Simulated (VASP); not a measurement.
SrMn2P2:

```
Sr Mn P
1.0
     3.85173    0.00000    0.00000
    -1.92586    3.33569    0.00000
     0.00000    0.00000    7.12575
Sr Mn P
1 2 2
Direct
  0.00000 0.00000 0.00000
  0.33333 0.66667 0.61223
  0.66667 0.33333 0.38777
  0.33333 0.66667 0.29406
  0.66667 0.33333 0.70594
```

The cell is a database's computed one.

- Program: VASP 6.6.1
- Task: relaxation of cell and atoms
- Functional: RPBE
- Potentials or basis: VASP PAW PBE potentials, release 64 (Sr_sv, Mn_pv, P)
- Cutoff: 600 eV
- k mesh: 6 × 6 × 3
- Occupations: fermi-dirac, width 0.05 eV
- Spin: collinear spin, ferromagnetic start
- Starting moments: [0.0, 4.0, 4.0, 0.0, 0.0] μB

At the start: pressure 3.0 GPa; volume 18.31 Å³/atom.

Question: How do energy, volume and symmetry change on relaxing?

Answer: Over 11 steps the energy falls by 6.8 meV/atom and the volume is 19.07 Å³/atom (+4.1 %); space group P-3m1 (No. 164, to 0.05 Å); moment 4.80 μB per cell.

Step by step:
```csv
step,energy change (eV),largest force (eV/Å),pressure (GPa),volume (Å³)
1,0.0000,0.1810,2.97,91.55
2,-0.0286,0.1181,-0.77,96.12
3,-0.0319,0.0696,0.08,94.97
4,-0.0337,0.0494,0.04,95.27
5,-0.0337,0.0444,0.01,95.26
6,-0.0337,0.0419,0.01,95.26
7,-0.0339,0.0254,0.01,95.30
8,-0.0340,0.0144,-0.04,95.39
9,-0.0340,0.0035,-0.09,95.36
10,-0.0340,0.0050,-0.07,95.34
11,-0.0340,0.0018,-0.02,95.35
```

Final structure:
```
Sr Mn P
1.0
     3.91346    0.00000    0.00000
    -1.95673    3.38915    0.00000
     0.00000    0.00000    7.18905
Sr Mn P
1 2 2
Direct
  0.00000 0.00000 0.00000
  0.33333 0.66667 0.61273
  0.66667 0.33333 0.38727
  0.33333 0.66667 0.29327
  0.66667 0.33333 0.70673
```

Caveat: the PAW data sets were made with another functional, which shifts forces and pressure a little; only a ferromagnetic start was run, and an antiferromagnetic order may lie lower in energy.

Cost: the RPBE cell relaxation behind this (5 atoms in its input) took 13 min (wall time) on one MPI rank of Intel Xeon Platinum 8259CL (Skylake/Cascade Lake). The command was `mpirun -np 1 vasp_std > vasp.out`. The host was shared, so the time is rough.
